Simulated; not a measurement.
Space group P2_1/m (No. 11). a = 5.080 Å, b = 3.602 Å, c = 9.090 Å, α = 90.00°, β = 97.10°, γ = 90.00°
| atom | site | symmetry | x | y | z |
| --- | --- | --- | --- | --- | --- |
| Zr | 2e | m | 0.2837 | 0.7500 | 0.6525 |
| S | 2e | m | 0.8826 | 0.7500 | 0.1752 |
| S | 2e | m | 0.2379 | 0.2500 | 0.4455 |
| S | 2e | m | 0.5267 | 0.2500 | 0.8246 |

Equation of state of this ZrS3 structure (not necessarily the ground state), with shape and atoms relaxed at each volume where symmetry leaves them free. Computed with DFT PBEsol, scalar-relativistic, plane waves, PAW.

Plane waves to 420 eV, a k mesh through Γ of 6×8×4 on the computed 8-atom cell and Gaussian smearing (0.02 eV); no spin polarisation.

| V (Å³/atom) | E − E(largest V) (meV/atom) | P (GPa) | gap on mesh (eV) |
| --- | --- | --- | --- |
| 19.393 | 4.58 | 2.23 | 0.86 |
| 20.012 | -1.23 | 0.87 | 0.90 |
| 20.631 | -2.74 | 0.00 | 0.93 |
| 21.250 | -1.80 | -0.42 | 0.94 |
| 21.869 | 0.00 | -0.48 | 0.95 |

Question: Fit a third-order Birch–Murnaghan equation to E(V).

Answer: V0 = 20.63 Å³/atom, B0 = 20 GPa, B0' = 22.9. B0' is unusual or poorly fixed by this range.

The cell holds layers, and where no dispersion correction was added their binding is poorly described.

Wall time of the runs with 8 atoms in the input, where recorded: PBEsol fixed-volume relaxation (4 runs), 76 to 80 s each on 2 threads of Arm Neoverse V2; PBEsol cell relaxation, 1.8 min on 2 threads of Arm Neoverse V1. The times give a sense of scale, and aren't a controlled comparison. The hosts were shared, and the program was a development build.
